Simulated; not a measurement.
## NiO2: the effect of functional

Crystal: NiO2.

```
Ni O
1.0
     2.76096    0.00000    0.00000
    -1.38048    2.39106    0.00000
     0.00000    0.00000    4.55586
Ni O
1 2
Direct
  0.00000 0.00000 0.50000
  0.33333 0.66667 0.29396
  0.66667 0.33333 0.70604
```

The cell comes from a database or a generator and needn't be the stable form of this composition.

The cell isn't the ideal one: volume scaled by 0.96.

Alike in all runs:

* Program: an electronic-structure code
* Task: single point
* Potentials or basis: all-electron LAPW, scalar-relativistic
* Cutoff: 453 eV (chosen from the basis error)
* Basis error allowed: 0.002 eV/atom
* k mesh: 11 × 11 × 6
* Occupations: fermi-dirac, width 0.05 eV
* Spin: collinear spin, ferromagnetic start
* Starting moments: [1.0, 0.0, 0.0] μB

```tsv
functional	gap on the mesh (eV)	pressure (GPa)	largest force (eV/Å)
LDA	0.87	-3.1	0.30
PBEsol	0.94	3.7	0.09
r2SCAN	?	?	?
```

**Question.** What does the run with functional r2SCAN give?

**Answer.** gap on the mesh 1.45 eV; pressure 3.3 GPa; largest force 0.16 eV/Å.

Caveats: an odd mesh through Γ misses points on the zone boundary, where band edges often lie; the starting moments weren't kept.

Runs at the PBE level aren't shown here.

Wall time of the runs with 3 atoms in the input: PBEsol single point, 30 s; LDA single point, 32 s; r2SCAN single point, 44 s. They ran on 4 threads of Intel Xeon at 2.7 GHz. This isn't a like-for-like benchmark. The hosts were shared, and the program was a development build.
